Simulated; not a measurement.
Runs of the program on AlAs. The structure is hexagonal, space group P6_3mc (No. 186). Conventional cell: a = 4.002 Å, b = 4.002 Å, c = 6.578 Å, α = 90.00°, β = 90.00°, γ = 120.00°. As (site symmetry 3m) is surrounded by 4 Al at 2.45 to 2.46 Å. Al (site symmetry 3m) is surrounded by 4 As at 2.45 to 2.46 Å. Measurements of this composition are mostly on another form, of space group No. 216.

| task | level | cutoff (eV) | smearing | points for each segment of the path | gap on the mesh (eV) | pressure (GPa) | V0 of scaled cells (Å³/atom) | B0 (GPa) | largest force (eV/Å) |
| --- | --- | --- | --- | --- | --- | --- | --- | --- | --- |
| band structure | r2SCAN | 500 | fermi-dirac 0.05 eV | 14 | (b) | 0.2 | - | - | 0.01 |
| band structure | PBEsol | 420 | fermi-dirac 0.05 eV | 14 | 1.66 | (a) | - | - | 0.01 |
| phonons | PBE | 420 | fixed | - | (c) | - | - | - | - |
| equation of state | PBEsol | 420 | fermi-dirac 0.05 eV | - | - | - | 22.84 | 72 | - |
| band structure | LDA | 420 | fermi-dirac 0.05 eV | 14 | 1.66 | -1.7 | - | - | - |
| equation of state | LDA | 420 | fermi-dirac 0.05 eV | - | - | - | 22.29 | 76 | - |

Alike in all rows: potentials or basis built-in PAW; no spin polarisation; cell as given; k mesh 8 × 8 × 4.

Fill in the values left out.

(a) 0.1; (b) 2.13; (c) 1.75.

Caveats: the PAW data sets come from PBE, with cores solved anew for the run's functional, which leaves a small shift of forces and pressure (some runs); the cell was scaled at fixed shape and fractional positions, which overstates the stiffness of a crystal with free parameters, most of all of layers and chains (some runs); the k mesh misses the band edges, so the gap on the mesh is wider than the one along the path (some runs).

A k mesh can miss the band edges, and the runs leave out spin-orbit coupling on As.

Wall-clock times: PBEsol band structure (4 atoms), 11 s; LDA band structure (4 atoms), 16 s; PBEsol equation of state (4 atoms), 21 s; r2SCAN band structure (4 atoms), 21 s; LDA equation of state (4 atoms), 22 s; PBE phonon run, 2.1 min. They ran on one thread of Intel Xeon at 2.3 GHz. Launch command of the longest: `dft run input.yaml --threads 1 --pin off --max-ram 3584MiB --backend cpu --events-out ev --progress --plain --runs-dir out`. This isn't a like-for-like benchmark. The hosts were shared with other jobs. The program was a development build.
